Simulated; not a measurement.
Runs of the program on ZrO2. It takes space group Pnma (No. 62, orthorhombic). Conventional cell: a = 7.666 Å, b = 3.448 Å, c = 5.426 Å, α = 90.00°, β = 90.00°, γ = 90.00°. Zr (site symmetry m) has 7 O at 2.07 to 2.25 Å as nearest neighbours. O (site symmetry m) is surrounded by 4 Zr at 2.15 to 2.25 Å. O (site symmetry m) is surrounded by 3 Zr at 2.07 to 2.12 Å. Measurements of this composition are mostly on another form, of space group No. 14.

```tsv
task	level	U	cell	k mesh	cutoff (eV)	hubbard projectors	double counting	mesh quality	gap on the mesh (eV)	pressure (GPa)	relaxed volume (Å³/atom)	largest force (eV/Å)
single point	PBE	-	as given	4 × 8 × 5	300	-	-	not flagged	4.13	3.7	-	0.10
single point	PBE	-	as given	4 × 8 × 5	500	-	-	not flagged	4.15	3.3	-	(a)
single point	PBE	-	as given	2 × 3 × 2	420	-	-	coarse	(b)	3.3	-	0.06
relaxation of cell and atoms	PBE+D3(BJ)	-	relaxed	4 × 8 × 5	420	-	-	not flagged	4.15	0.0	11.91	-
relaxation of cell and atoms	PBE+U	Zr d U = 6.2 eV	relaxed	4 × 8 × 5	420	ortho-atomic (the default)	fll (the default)	not flagged	5.31	0.0	12.63	-
```

Alike in all rows: potentials or basis built-in PAW; no spin polarisation; smearing fermi-dirac 0.05 eV.

Fill in the values left out.

(a) 0.08; (b) 4.18.

Caveats: some runs use coarse meshes; odd divisions of the mesh miss points on the zone boundary, where band edges often lie, so the gap on the mesh can be too wide; the plane-wave basis is chosen anew once the cell has moved, so the energies of steps on either side of that aren't comparable (some runs); the pressure holds a Pulay correction of +25.9 GPa for the finite cutoff (some runs); the cutoff lies under the one recommended for these potentials (some runs).

A k mesh can miss the band edges, and the runs leave out spin-orbit coupling on Zr.

Wall-clock times with 12 atoms in the input: PBE single point (3 runs), 1.4 to 7.7 s each; PBE+D3(BJ) cell relaxation, 54 s; PBE+U cell relaxation, 96 s. They ran on 4 threads of Arm Neoverse V1. Launch command: `dft run input.yaml --threads 4 --pin off --max-ram 11264MiB --backend cpu --events-out ev --progress --plain --runs-dir out`. Each time covers all that its run computed. The hosts were shared with other jobs. The program was a development build.
